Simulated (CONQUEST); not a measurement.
# C under changes of volume

One of the cells (5.672 Å³/atom); the others are scaled copies at fixed shape and fractional positions:

```
C
1.0
     2.52207    0.00000    0.00000
     0.00000    2.52207    0.00000
     0.00000    0.00000    3.56674
C
4
Direct
  0.00000 0.50000 0.25000
  0.50000 0.00000 0.75000
  0.00000 0.00000 0.50000
  0.50000 0.50000 0.00000
```

This isn't the form of C at room conditions, which is graphite.

| Item | Value |
| --- | --- |
| Program | CONQUEST 1.3 |
| Functional | PBE |
| Potentials or basis | PseudoDojo NC PBE, DZP, grid of 24 × 24 × 36 points |
| k mesh | 9 × 9 × 6 |
| Occupations | fermi-dirac, width 0.05 eV |
| Spin | no spin polarisation |

```tsv
volume (Å³/atom)	energy over the lowest point (meV/atom)	pressure (GPa)	gap on the mesh (eV)
5.332	49.55	39.3	4.47
5.445	26.14	27.2	4.41
5.558	?	?	?
5.672	2.05	7.7	4.30
5.785	0.00	-1.6	4.25
5.899	3.90	-9.5	4.20
6.012	13.18	-16.5	4.15
```

**Question.** What does the run at 5.558 Å³/atom give?

**Answer.** Energy over the lowest point 10.67 meV/atom; pressure 16.9 GPa; gap on the mesh 4.36 eV.

Worked out: A Birch-Murnaghan fit of order 3 (a polynomial in V^(-2/3)) to the other rows has its minimum at 5.77 Å³/atom with B0 = V·E''(V) = 431 GPa and B' = 3.8. It gives 10.57 meV/atom at 5.558 Å³/atom, against the run's 10.67, and -dE/dV = 16.9 GPa, against 16.9. A straight line through the other rows of the gap, of slope -2.65 eV per unit of ln V, gives 4.36 eV, against the run's 4.36.

Energies are extrapolated to zero smearing.

Caveats: an odd mesh through Γ misses points on the zone boundary, where band edges often lie; the basis of atomic orbitals isn't converged, which shifts pressures, moduli and gaps; the run breaks the cell's symmetry a little.

Run times: 7 timed runs behind this (PBE equation of state) needed 59 to 70 s of wall time each (median 63 s), on one thread of Intel Xeon 6975P-C (Granite Rapids). Launch command: `Conquest`. The hosts were shared with other jobs, which can slow a run.
